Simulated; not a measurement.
## Strain and the gap of BaHCl (P4/nmm)

BaHCl (started from an entry of an open crystallographic database) with hydrogen sites as listed, relaxed with r2SCAN. It is tetragonal, P4/nmm (No. 129); conventional cell a = 4.400 Å, c = 7.238 Å, 23.35 Å³ an atom. Around Ba lie 4 H at 2.66 Å and 5 Cl at 3.23–3.27 Å; around H lie 4 Ba at 2.66 Å and 4 Cl at 3.33 Å; around Cl lie 5 Ba at 3.23–3.27 Å and 4 H at 3.33 Å.

The axes x, y and z are those of this cell:
```
Ba H Cl
1.0
     4.40000    0.00000    0.00000
     0.00000    4.40000    0.00000
     0.00000    0.00000    7.23772
Ba H Cl
2 2 2
Direct
  0.00000 0.50000 0.20748
  0.50000 0.00000 0.79252
  0.00000 0.00000 0.00000
  0.50000 0.50000 0.00000
  0.00000 0.50000 0.65396
  0.50000 0.00000 0.34604
```

Unstrained: With PBE the gap is 3.415 eV and direct, at Z. The r2SCAN gap is direct at Z: 3.790 eV. The HSE06 gap is direct at Z: 4.519 eV. Meshes: PBE 6×6×4, r2SCAN 6×6×4, HSE06 4×4×2. Strains are changes of length per length. After each strain the atoms were relaxed again with r2SCAN in this cell and within any symmetry left, so distortions that break it or need a larger cell weren't tested; points keep the names that they have in the unstrained zone. Calculated for a static, non-magnetic cell.

Changes of the least gap in eV (an overlap counts as a negative gap):
```json
{"strain": "uniaxial +4.86 % along x", "volume change (%)": "+4.9", "space group": "Pmmn", "PBE": "+0.137", "r2SCAN": "+0.137", "HSE06": "+0.136", "energy rise, r2SCAN (meV/atom)": "10.4"}
{"strain": "biaxial -5.75 % in x and y, z held", "volume change (%)": "-11.2", "space group": "P4/nmm", "PBE": "-0.358", "r2SCAN": "-0.355", "HSE06": "-0.359", "energy rise, r2SCAN (meV/atom)": "50.1"}
{"strain": "isotropic +5.75 % on every length", "volume change (%)": "+18.3", "space group": "P4/nmm", "PBE": "+0.344", "r2SCAN": "+0.349", "HSE06": "+0.285", "energy rise, r2SCAN (meV/atom)": "64.8"}
```

Uniaxial +4.86 % along x, other directions held. HSE06: the gap goes from 4.519 to 4.655 eV (+0.136 eV). Stress change with r2SCAN, compression positive: xx -2.81, yy -0.81, zz -1.10 GPa.

Biaxial -5.75 % in x and y, z held. HSE06: the gap goes from 4.519 to 4.160 eV (-0.359 eV). Stress change with r2SCAN, compression positive: xx +6.89, yy +6.89, zz +4.04 GPa.

Isotropic +5.75 % on every length. HSE06: the gap goes from 4.519 to 4.803 eV (+0.285 eV); it turns from direct (Z) to indirect ((0, 1/4, -1/2) → Z); least and direct gap lie within 0.04 eV, so its kind isn't settled. Stress change with r2SCAN, compression positive: xx -4.32, yy -4.32, zz -3.90 GPa.

Spin-orbit coupling is left out.

The meshes of the hybrids are coarse, so their gaps aren't converged to the digits shown.

Wall-clock times with 6 atoms in the input: PBE single point (4 runs), 1.8 to 2.9 s each; r2SCAN single point (4 runs), 3.9 to 7.7 s each; HSE06 single point (4 runs), 30 to 43 s each. They ran on 4 threads of Arm Neoverse V2. Launch command: `dft run input.yaml --threads 4 --pin off --max-ram 4608MiB --backend cpu --events-out ev --progress --plain --runs-dir out`. The times give a sense of scale, and aren't a controlled comparison. The hosts were shared, and the program was a development build.
